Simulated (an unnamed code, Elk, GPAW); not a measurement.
# AlIr: programs and potentials compared

```
Ir Al
1.0
     2.99455    0.00000    0.00000
     0.00000    2.99455    0.00000
     0.00000    0.00000    2.99455
Ir Al
1 1
Direct
  0.50000 0.50000 0.50000
  0.00000 0.00000 0.00000
```

The cell comes from a database or a generator and needn't be the stable form of this composition.

Alike in all runs: task equation of state; functional LDA; k mesh 9 × 9 × 9; occupations fermi-dirac, width 0.05 eV; no spin polarisation; no spin-orbit coupling. LDA stands for any of its common fits.

```
                                                    program and potentials  plane-wave cutoff (eV)  notes  equilibrium volume (Å³/atom)  bulk modulus (GPa)
                           unnamed, all-electron LAPW, scalar-relativistic                       -      -                         13.08               258.3
                                     Elk, all-electron APW+lo, large basis                       -      -                         13.08               257.9
GPAW, the program's PAW data sets (release 1.2.1) made for this functional                     600      -                         13.11               258.2
```

The equilibrium volume spans 13.08 (unnamed code, all-electron LAPW, scalar-relativistic) to 13.11 Å³/atom (GPAW, the program's PAW data sets (release 1.2.1) made for this functional), with all-electron results at 13.08. The bulk modulus spans 257.9 (Elk, all-electron APW+lo, large basis) to 258.3 GPa (unnamed code, all-electron LAPW, scalar-relativistic), with all-electron results at 257.9 to 258.3. For a metal such a mesh isn't converged, which the comparison doesn't need.

The functional is the same throughout but for its coding, so the spread measures potentials, basis and numerics; runs on potential files found faulty are left out.

Wall time of the runs with 2 atoms in the input: LDA equation of state in the unnamed code, 62 s on one thread of Intel Xeon at 2.7 GHz. The hosts were shared, so the times are rough. The unnamed code was a development build.
